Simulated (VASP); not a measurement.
Input of a VASP 6.6.1 run:

File INCAR:

```
SYSTEM = H4C
PREC     = Accurate       ! precision mode
ENCUT    = 520            ! plane-wave cutoff, eV
EDIFF    = 1E-7           ! SCF threshold, eV
ISMEAR   = 0              ! smearing method
SIGMA    = 0.05           ! smearing width, eV
LREAL    = .FALSE.        ! projectors in reciprocal space
LASPH    = .TRUE.         ! aspherical terms in the spheres
NELM     = 60             ! most SCF steps
ALGO     = Normal         ! electronic algorithm
ISIF     = 2              ! what is computed and relaxed
LWAVE    = .FALSE.        ! write WAVECAR
LCHARG   = .FALSE.        ! write CHGCAR
GGA      = PS             ! functional
NBANDS   = 12             ! bands
```

Contents of KPOINTS:

```
Automatic mesh
0
G
  6 6 6
  0 0 0
```

The input POSCAR:

```
H4C
1.0
   -2.4789246809      2.4789246809      2.4789246809
    2.4789246809     -2.4789246809      2.4789246809
    2.4789246809      2.4789246809     -2.4789246809
H C
4 1
Direct
    0.0000000000      0.0000000000      0.7463128700
    0.7463128700      0.0000000000      0.0000000000
    0.0000000000      0.7463128700      0.0000000000
    0.2536871300      0.2536871300      0.2536871300
   -0.0302550540     -0.0907651619     -0.0605101079
```

Potentials or basis: VASP PAW PBE potentials, release 64 (H, C).

Command:

```sh
$ cat potpaw_PBE.64/H/POTCAR potpaw_PBE.64/C/POTCAR > POTCAR
$ mpirun -np 1 vasp_std > vasp.out
```

(1) Estimate the pressure.

(2) Estimate the largest force.

(3) What does it give for the band gap on the k mesh?

Results:

(1) 6.3 GPa.

(2) 20.267 eV/Å.

(3) 5.31 eV, direct.

Caveat: the PAW data sets were made with another functional, which shifts forces and pressure a little.

Cost: the PBEsol single point behind this (5 atoms in its input) took 67 s on one MPI rank of Intel Xeon Platinum 8259CL (Skylake/Cascade Lake). The host was shared with other jobs, which can slow a run.
